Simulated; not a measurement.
# HgSe (F-43m): further runs

One crystal, HgSe, is run at these levels: PBE, PBEsol; tasks: band structure.

All numbers are computed with an electronic-structure code; they aren't measurements. Logs are shortened: lines on timing, memory, paths and dates and some standing lists are left out, and cuts for length are marked.

## Step 1: The structure

Symmetry: F-43m, No. 216, cubic system. The conventional cell has a = 6.078 Å, b = 6.078 Å, c = 6.078 Å, α = 90.00°, β = 90.00°, γ = 90.00°. Around Hg (site symmetry -43m) lie 4 Se at 2.63 Å. Se (site symmetry -43m) is surrounded by 4 Hg at 2.63 Å.

## Step 2: Band structure, PBE

The input, input.yaml:

```yaml
crystal:
  lattice:
    - [0.0, 3.039, 3.039]
    - [3.039, 0.0, 3.039]
    - [3.039, 3.039, 0.0]
  atoms:
    - { symbol: Hg, position: [0.0, 0.0, 0.0] }
    - { symbol: Se, position: [0.75, 0.75, 0.75] }
kpoints:
  mp_grid: { grid: [8, 8, 8] }
  band_path:
    path:
      - [0.0, 0.0, 0.0]
      - [0.5, 0.0, 0.5]
      - [0.5, 0.25, 0.75]
      - [0.375, 0.375, 0.75]
      - [0.0, 0.0, 0.0]
      - [0.5, 0.5, 0.5]
      - [0.625, 0.25, 0.625]
      - [0.5, 0.25, 0.75]
    npoints: 8
scf:
  occupations: { method: fermi_dirac, width: 0.05 }
hamiltonian:
  xc: pbe
  pseudopotentials: { kind: all_electron, lapw: { basis_error: 0.001 } }
output:
  forces: true
  stress: true
  eigenvalues: true
```

Potentials or basis: all-electron LAPW, scalar-relativistic.

Started as:

```bash
$ dft run input.yaml --threads 1 --pin off --max-ram 3072MiB --backend cpu --events-out ev --progress --plain --runs-dir out
```

The program printed:

```text
Warning: RAYON_NUM_THREADS=1 ignored (pool sized by the plan → 1); use --threads N
LAPW: plane waves up to 8.540 Å⁻¹, error target 1.0e-3 eV per atom; small_component_spin mean_spin; Se in spheres of 1.257 Å, 24 of its electrons in bands, Dirac shells []; Hg in spheres of 1.375 Å, 44 of its electrons in bands, Dirac shells [] (how accurate: hamiltonian.pseudopotentials.lapw.basis_error, Limitations)
Engine: dft, x86_64-unknown-linux-gnu
Pseudopotentials: kind: all_electron
Pseudopotential: Hg, LAPW, valence charge 44, lapw/all_electron/scalar/gaussian/Hg, Koelling and Harmon's equation, gaussian nucleus
Pseudopotential: Se, LAPW, valence charge 24, lapw/all_electron/scalar/gaussian/Se, Koelling and Harmon's equation, gaussian nucleus
Functional definition: PBE
  parameter kappa = 0.804
  parameter beta = 0.06672455060314922
  exchange = pbe_x(kappa = kappa, mu = beta*pi^2/3)
  correlation = pbe_c(beta = beta)
Crystal: 2 atoms, lattice volume = 56.133 Å³
Basis set: ecut = 277.8775817123589 eV, 609 PW (Γ), exchange–correlation at level 2
Bands: 41, of which v1, the nominal top of the filled ones, is band 34 counted from 1 (33 counted from 0)
Symmetry: 24 space group operations
Space group: F-43m (ITA 216), of the structure as read, at distance tolerance 3.8e-5 Å
k-points: 29 of 512 (time reversal used)
Non-local potential: Hg, projectors of the file, none
Non-local potential: Se, projectors of the file, none
Initial density: superposition of atomic densities (chi_scale 0.1, normalization cell, long waves kept (reshape's long-wave potential 0.00 eV rms))
Initial wavefunctions: plane waves of lowest kinetic energy (no species holds an atomic orbital)
Functional: x = pbe(κ = 0.804, μ = 0.2195149727645171), c = pbe(β = 0.06672455060314922)
iter 1 solved again at ethr=1.09e-3 eV; its pass at ethr=1.00e-1 eV (dr2=7.41e-1 eV) is discarded
SCF iter   1: F=—  HF=-599956.184116 eV  |F-HF|=—  |Δ(HF+E_count)|=         —  Δρ=2.58e-2  dr2=7.42e-1  ethr=1.09e-3  ⟨swp⟩=2.0  Hψ=7339  notcnv=0
preconditioner: auto → none  [insulator: Δε(μ)=0.707 eV  Ē_g=13.348 eV  σ=0.050 eV  W_gap=0.76  n_scr=14 (ndim 8)  ℏωp=21.0 eV  f_vac=0.332  D(μ)=0.06/eV (n_scr^D=0)  ε∞_Penn≈3.5]
iter 2 solved again at ethr=4.10e-5 eV; its pass at ethr=1.09e-3 eV (dr2=2.79e-2 eV) is discarded
SCF iter   2: F=—  HF=-599955.919834 eV  |F-HF|=—  |Δ(HF+E_count)|=   2.64e-1  Δρ=6.98e-3  dr2=2.79e-2  ethr=4.10e-5  ⟨swp⟩=2.0  Hψ=6141  notcnv=0
SCF iter   3: F=—  HF=-599955.875727 eV  |F-HF|=—  |Δ(HF+E_count)|=   4.41e-2  Δρ=4.06e-3  dr2=8.14e-3  ethr=4.10e-5  ⟨swp⟩=2.1  Hψ=3655  notcnv=0
SCF iter   4: F=—  HF=-599955.875496 eV  |F-HF|=—  |Δ(HF+E_count)|=         —  Δρ=1.16e-3  dr2=5.79e-4  ethr=1.20e-5  ⟨swp⟩=2.0  Hψ=3453  notcnv=0
the basis was enlarged: its passes take 42.3 KiB over the memory plan, 1 of 1 planned eigensolver slots
SCF iter   5: F=—  HF=-599955.875555 eV  |F-HF|=—  |Δ(HF+E_count)|=   5.90e-5  Δρ=1.55e-4  dr2=7.31e-6  ethr=8.51e-7  ⟨swp⟩=2.0  Hψ=3453  notcnv=0
SCF iter   6: F=—  HF=-599955.875562 eV  |F-HF|=—  |Δ(HF+E_count)|=   6.34e-6  Δρ=3.95e-5  dr2=7.30e-7  ethr=1.07e-8  ⟨swp⟩=3.0  Hψ=3510  notcnv=0
SCF iter   7: F=-599955.875563 eV  HF=-599955.875563 eV  |F-HF|=8.21e-8  |Δ(HF+E_count)|=   1.24e-6  Δρ=8.59e-6  dr2=2.74e-8  ethr=1.07e-9  ⟨swp⟩=3.0  Hψ=3621  notcnv=0
SCF 1 converged in 7 iterations: F = -599955.875563 eV  dr2 = 2.74e-8
NSCF: frozen V_eff on 57 k-points
SCF converged after 7 iterations
Free energy (F): -599955.875563 eV
Harris-Foulkes:  -599955.875563 eV  (|F-HF|=8.21e-8)
Internal energy: -599955.874962 eV  (E = F + TS)
E sigma→0 (E₀):  -599955.875262 eV
Entropy (-TS):   -0.000601 eV (-0.301 meV/atom)
Fermi energy:    10.526378 eV
--- Per-component energies (eV) ---
  E_band       = -6518.456511
  E_kinetic    = 678426.489454
  E_xc         = -12531.981156
  E_electrostatic = -1265850.383260  (all electrons and nuclei)
  E_smearing   = -0.000601  (= −TS)
  E_closure    = 0.000000  (closes the sum)
  E_atoms      = -599951.844418  (free atoms, spherical and without spin; not in F)
  Σ components = -599955.875563   (vs F -599955.875563, Δ=0.00e0)
  Basis errors (estimates in eV, not in F): energy 4.4e-4 per atom: plane waves 4.0e-4 (2.4e-4 summed), levels above the bands 2.5e-99, relativity 5.7e-8, radial functions 3.9e-5, core shells 3.1e-8; eigenvalues (radial functions only) 1.5e-6; not estimated: angular momenta, meshes, grids; target (lapw.basis_error) 1.0e-3; muffin-tin radii Se 1.257 Å, Hg 1.375 Å
--- Forces (eV/Å), atoms counted from 1 ---
  atom   1  Hg     0.00000000    -0.00000000    -0.00000000
  atom   2  Se    -0.00000000    -0.00000000     0.00000000
  max |Σ_I F_I| component: 3.24e-17 eV/Å
--- Stress (GPa, compression-positive) ---
        4.725312       0.000000      -0.000000
        0.000000       4.725312       0.000000
       -0.000000       0.000000       4.725312
  P = ⅓ Tr σ = 4.7253 GPa (47.253 kbar)
--- Band table (eV; the first three rows and the last of 29) ---
  k-point 0: bands = ["-334.2476", "-334.2476", "-334.2451", "-334.2451", "-334.2451", "-197.3657", "-136.8323", "-136.8323", "-136.8323", "-104.0145", "-81.9469", "-81.9469", "-81.9469", "-81.9455", "-81.9455", "-81.9455", "-81.9439", "-52.4800", "-52.4800", "-52.4800", "-37.0451", "-37.0451", "-37.0451", "-37.0418", "-37.0418", "-3.0062", "3.2912", "3.2912", "3.2912", "4.0388", "4.0388", "9.5424", "10.4713", "10.4713", "10.4713", "15.9693", "15.9693", "15.9693", "18.9917", "21.8347", "21.8347"]
  k-point 1: bands = ["-334.2476", "-334.2476", "-334.2451", "-334.2451", "-334.2451", "-197.3657", "-136.8323", "-136.8323", "-136.8323", "-104.0145", "-81.9469", "-81.9469", "-81.9469", "-81.9455", "-81.9455", "-81.9455", "-81.9439", "-52.4801", "-52.4800", "-52.4800", "-37.0451", "-37.0451", "-37.0451", "-37.0418", "-37.0418", "-2.9393", "3.3200", "3.3219", "3.3219", "4.0365", "4.0365", "8.6265", "10.3119", "10.3119", "11.0909", "15.6295", "16.1865", "16.1865", "19.9759", "20.9378", "20.9378"]
  k-point 2: bands = ["-334.2476", "-334.2476", "-334.2451", "-334.2451", "-334.2451", "-197.3657", "-136.8323", "-136.8323", "-136.8323", "-104.0145", "-81.9469", "-81.9469", "-81.9469", "-81.9455", "-81.9455", "-81.9455", "-81.9439", "-52.4802", "-52.4800", "-52.4800", "-37.0452", "-37.0451", "-37.0451", "-37.0418", "-37.0418", "-2.7728", "3.3900", "3.3900", "3.4637", "4.0419", "4.0419", "7.2199", "9.9559", "9.9559", "11.5488", "15.8366", "16.5737", "16.5737", "20.0280", "20.6320", "20.6320"]
  k-point 28: bands = ["-334.2476", "-334.2476", "-334.2451", "-334.2451", "-334.2451", "-197.3657", "-136.8323", "-136.8323", "-136.8323", "-104.0145", "-81.9469", "-81.9469", "-81.9469", "-81.9455", "-81.9455", "-81.9455", "-81.9439", "-52.4803", "-52.4803", "-52.4802", "-37.0453", "-37.0452", "-37.0451", "-37.0418", "-37.0418", "-2.3641", "3.5854", "3.6911", "3.9581", "3.9840", "4.6600", "5.1698", "7.7218", "8.0469", "14.1014", "15.6070", "16.5678", "17.9402", "20.7005", "22.8501", "22.9598"]
```

Wall time 25 s (1 thread of Intel Xeon Platinum 8488C (Sapphire Rapids), shared host); peak memory 0.36 GiB.

Results:

| Quantity | Value |
| --- | --- |
| Free energy | -599955.8756 eV |
| Pressure | 4.7 GPa |
| Band gap along the path | none (metal or under the smearing width) |

Levels at the corners of the path, in eV from the Fermi level:
| point | band 31 | band 32 | band 33 | band 34 | band 35 | band 36 | band 37 | band 38 |
| --- | --- | --- | --- | --- | --- | --- | --- | --- |
| Γ | -6.49 | -0.98 | -0.06 | -0.06 | -0.06 | 5.44 | 5.44 | 5.44 |
| X | -6.12 | -5.15 | -2.36 | -2.36 | 2.74 | 2.95 | 8.40 | 9.81 |
| W | -5.87 | -5.36 | -2.80 | -2.48 | 3.58 | 5.08 | 6.04 | 7.41 |
| K | -5.96 | -5.31 | -2.95 | -1.94 | 2.89 | 4.43 | 7.90 | 8.17 |
| Γ | -6.49 | -0.98 | -0.06 | -0.06 | -0.06 | 5.44 | 5.44 | 5.44 |
| L | -6.16 | -5.58 | -1.03 | -1.03 | 1.07 | 6.21 | 6.21 | 6.94 |
| U | -5.96 | -5.31 | -2.95 | -1.94 | 2.89 | 4.43 | 7.90 | 8.17 |
| W | -5.87 | -5.36 | -2.80 | -2.48 | 3.58 | 5.08 | 6.04 | 7.41 |

Caveat: spin-orbit coupling is left out, which moves the levels of the heavy elements.

(Continued in part 2 of 2.)
